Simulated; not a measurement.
Input and command of a calculation (plane waves; scalar-relativistic PAW potentials unless the input names others):

```yaml
crystal:
  lattice:
    - [0.0, 2.4898752975, 2.4898752975]
    - [2.4898752975, 0.0, 2.4898752975]
    - [2.4898752975, 2.4898752975, 0.0]
  atoms:
    - { symbol: Hf, position: [0.0, 0.0, 0.0] }
    - { symbol: O, position: [0.25, 0.25, 0.25] }
    - { symbol: O, position: [0.75, 0.75, 0.75] }
basis:
  ecutwfc: 420
  ecutrho_ratio: 0
kpoints:
  mp_grid: { grid: [8, 8, 8] }
hamiltonian:
  xc: pbe
scf:
  occupations: { method: fixed }
  max_iter: 60
output:
  forces: true
  eigenvalues: true
  stress: true
```

```bash
dft run input.yaml --threads 1 --pin off --max-ram 3072MiB --backend cpu --events-out ev --progress --plain --runs-dir out
```

Task: What will the program do with this input?

Result: The program refuses it, because of a density cutoff too low for products of the waves, which reach up to 4 times the waves' cutoff (basis.ecutrho_ratio: not typed → 0). Without that key it is accepted.

Abridged log:
```
Error: invalid value for `basis.ecutrho_ratio`: must be in [1, 1024]; got 0
```